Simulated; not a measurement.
## How much do the gradients of TiGe2 depend on the method?

Cell: a structure deposited in the COD, ions relaxed with PBE at fixed cell.

Space group Fddd:1 (No. 70); a = 5.0300, b = 8.5940, c = 8.8640 Å.

| site | Wyckoff | site symmetry | x | y | z |
| --- | --- | --- | --- | --- | --- |
| Ti | 8a | 222 | 0.0000 | 0.0000 | 0.0000 |
| Ge | 16g | ..2 | 0.5000 | 0.5000 | 0.6700 |

One atom of each set is listed; the run and its k-mesh use a cell of 6 atoms with edges of 6.17, 5.10, 4.98 Å.

First run. Method: Kohn–Sham DFT, PBE, plane waves and PAW, scalar-relativistic, 420 eV cutoff, Γ-centred 12×12×12 k-points, Fermi–Dirac smearing 0.05 eV.

| site | V_zz (10²¹ V/m²) | η |
| --- | --- | --- |
| Ti | -3.33 | 0.66 |
| Ge | -11.97 | 0.26 |

Second run. The same atoms and settings, except that the functional is r2SCAN and the cutoff is 500 eV.

(1) Given the first result, estimate the second.

Answers

(1) 

```json
{"site": "Ti", "V_zz": "-3.35", "η": "0.68", "change of V_zz": "-0.02"}
{"site": "Ge", "V_zz": "-12.57", "η": "0.29", "change of V_zz": "-0.60"}
```

The largest change of V_zz is on Ge, from -11.97 to -12.57. In per cent, |V_zz| changes by +1 on Ti, +5 on Ge (all sites that start above 2).

With no gap above 0.1 eV, as in a metal, the gradients can converge slowly in k.
For the first run: At this cell the PBE pressure is 2.9 GPa (principal stresses up to 8 GPa in size), so it isn't the equilibrium cell of PBE.
For the second run: At this cell the principal stresses reach 5 GPa in size with r2SCAN, which can matter for small gradients.

Run times: of two timed runs behind this (inputs of 6 atoms), the shorter took 2.2 min of wall time and the longer 2.9 min, on one thread of Intel Xeon Platinum 8488C (Sapphire Rapids). Launch command: `dft run input.yaml --threads 1 --pin off --max-ram 3072MiB --backend cpu --events-out ev --progress --plain --runs-dir out`. The hosts were shared, and the program was a development build.
